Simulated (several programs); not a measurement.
**Many methods on one cell: Rb₂O₂ (Immm)**

Rb₂O₂ (Immm) from a database of computed structures, relaxed with r2SCAN in the unnamed code, was computed with several methods. Space group Immm (No. 71), orthorhombic; a = 4.180 Å, b = 5.988 Å, c = 7.064 Å in the conventional setting, 22.10 Å³ an atom. Around Rb lie 6 O at 2.81–2.88 Å; around O lie 1 O at 1.51 Å and 6 Rb at 2.81–2.88 Å. The values are computed, spin-unpolarised, and not measurements.

```cif
data_structure
_symmetry_space_group_name_H-M 'Immm'
_symmetry_Int_Tables_number 71
_cell_length_a 4.1800
_cell_length_b 5.9879
_cell_length_c 7.0639
_cell_angle_alpha 90.000
_cell_angle_beta 90.000
_cell_angle_gamma 90.000
_cell_volume 176.81
loop_
_atom_site_label
_atom_site_type_symbol
_atom_site_symmetry_multiplicity
_atom_site_Wyckoff_symbol
_atom_site_fract_x
_atom_site_fract_y
_atom_site_fract_z
_atom_site_occupancy
Rb1 Rb 4 i 0.00000 0.00000 0.25622 1
O1 O 4 g 0.50000 0.12573 0.50000 1
```

Gaps and times are for a single point on this cell; volume and bulk modulus come from each method's own relaxation or energy curve at fixed shape, which is too stiff where a cell has free coordinates or axes. Times are rough, from shared hosts (Arm Neoverse V2; Intel Xeon Platinum 8488C), and each method has its own mesh and cell size. A double dagger marks a value from a curve with shape and coordinates held. PM6 (MOPAC), PM7 (MOPAC), GFN1-xTB (tblite) treat a cluster of cells at its zone centre, which samples few k points: where these miss a band edge, the gap comes out too large for that reason alone. Gaps from k meshes are read at a limited set of points (mesh, symmetry points, PBE's band edges), so each method's own least gap may be somewhat smaller. xTB and the PM methods were fitted mostly to molecules, and can miss a solid's gap by electronvolts. Minimal bases can be far off for gaps. Times of the plane-wave ladder aren't listed, since it ran on unlike processors and cards. GLLB-SC's gap includes the derivative discontinuity. G0W0 is at finite bands, cutoff and mesh. d marks a direct gap, i an indirect one (no mark: not told apart), a dash a value that wasn't computed or didn't pass its checks.

```
                              method              kind  gap (eV)  own volume (Å³/atom)  bulk modulus (GPa)  atoms computed  processor time
                              PBEsol         semilocal         –                 21.61                   –               4               –
light PBE (260 eV and a coarse mesh)  light plane-wave    1.82 i                     –                   –               4           1.3 s
                         PM6 (MOPAC)    semi-empirical      8.31                     –                   –         cluster               –
                   GFN1-xTB (tblite)     tight binding      0.74                23.39‡                 74‡         cluster               –
                                 LDA         semilocal    1.61 i                     –                   –               4               –
                                 PBE         semilocal    1.86 i                 23.24                 33‡               4               –
                         PM7 (MOPAC)    semi-empirical      2.59                     –                   –         cluster               –
                              r2SCAN         semilocal    2.25 i                 22.10                 39‡               4               –
                      PBE/SZV (CP2K)       small basis    0.04 i                     –                   –               4               –
                      GLLB-SC (GPAW)   model potential      5.15                     –                   –               4               –
                             PBE+SOC         semilocal    1.87 i                     –                   –               4               –
                     PBE/DZVP (CP2K)       small basis    1.83 i                23.42‡                 33‡               4               –
  G0W0@PBE (120 eV screening cutoff)         many-body      3.53                     –                   –               4               –
                               HSE06            hybrid    3.39 i                     –                   –               4               –
                                PBE0            hybrid    4.15 i                     –                   –               4               –
```

Against HSE06 (3.39 eV) and with closed or daggered gaps left aside, the nearest gap at the points sampled is that of G0W0@PBE (120 eV screening cutoff) (+0.14 eV) and the farthest that of PM6 (MOPAC) (+4.92 eV). HSE06 is only a yardstick of convenience, and nearness to it can be luck.

Volumes against r2SCAN's: PBEsol -2.2 %, PBE +5.1 %.

Runs without a result: GFN2-xTB (tblite) (single point), PBE/single zeta (GPAW) (single point, out of time).

Only the rows marked +SOC include spin-orbit coupling.
